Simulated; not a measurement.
**Point defect: Cu interstitial in CaF2**

All numbers below come from DFT PBE, scalar-relativistic, plane waves, PAW. Run with 420 eV cutoff, 2×2×2 k-mesh, shifted by half a step, Gaussian smearing of 0.01 eV, collinear spin.

Host crystal, relaxed:

```xyz
3
Lattice="0.0000 2.7559 2.7559 2.7559 0.0000 2.7559 2.7559 2.7559 0.0000" Properties=species:S:1:pos:R:3 pbc="T T T"
Ca    0.0000    0.0000    0.0000
F     4.1338    4.1338    4.1338
F     1.3779    1.3779    1.3779
```

Supercell of 48 atoms, rows in host cell vectors: -3 1 1; 1 1 -3; 1 -3 1. Atoms relax at the host's cell, keeping the symmetry that the supercell leaves at the site. The cell is small, so energies carry finite-size errors of tenths of an eV. The host's Kohn–Sham gap is 7.14 eV. Atoms are taken from and returned to the elements' standard states. Charged cells are corrected for image charges with the computed static dielectric tensor (mean 8.7) and aligned with the host's potential at far atoms (alignment terms reach 0.31 eV; the program doubts the alignment in some charges, where it is up to 0.31 eV). No band-filling term is added, and the Fermi level counts from the host's valence band top.

Starting moments were lost in some runs.

Defect: Cu interstitial set at (0.500, 0.500, 0.500) of the host cell. Before relaxation its nearest neighbours are 8 F at 2.39 Å.

```json
{"charge": "+1", "E_f at the valence band top (eV)": "-0.21", "over the neutral state (eV)": "-5.47", "moment (μB)": "0.00", "largest move (Å)": "0.14", "atoms near the site": "8 F at 2.33 Å"}
{"charge": "0", "E_f at the valence band top (eV)": "5.26", "over the neutral state (eV)": "0.00", "moment (μB)": "1.00", "largest move (Å)": "0.10", "atoms near the site": "8 F at 2.48 Å"}
```

Among the charges computed the stable one is +1 at the valence band top, changing to 0 at 5.47 eV. Other sites of the defect weren't tried.

Cost: 6 of the runs behind this needed 3.8 to 59 s of wall time each (median 5.1 s), on 1 to 4 threads of Arm Neoverse V2 or Intel Xeon Platinum 8375C (Ice Lake), where recorded. For example: PBE single point (48 atoms), 4.8 s on 4 threads; PBE relaxation (2 runs, 49 atoms), 51 to 59 s each on 4 threads. Launch command of the longest: `dft run input.yaml --threads 4 --pin off --max-ram 6144MiB --backend cpu --events-out ev --progress --plain --runs-dir out`. The times give a sense of scale, and aren't a controlled comparison. Some machines were shared, so the times are rough. The program was a development build.
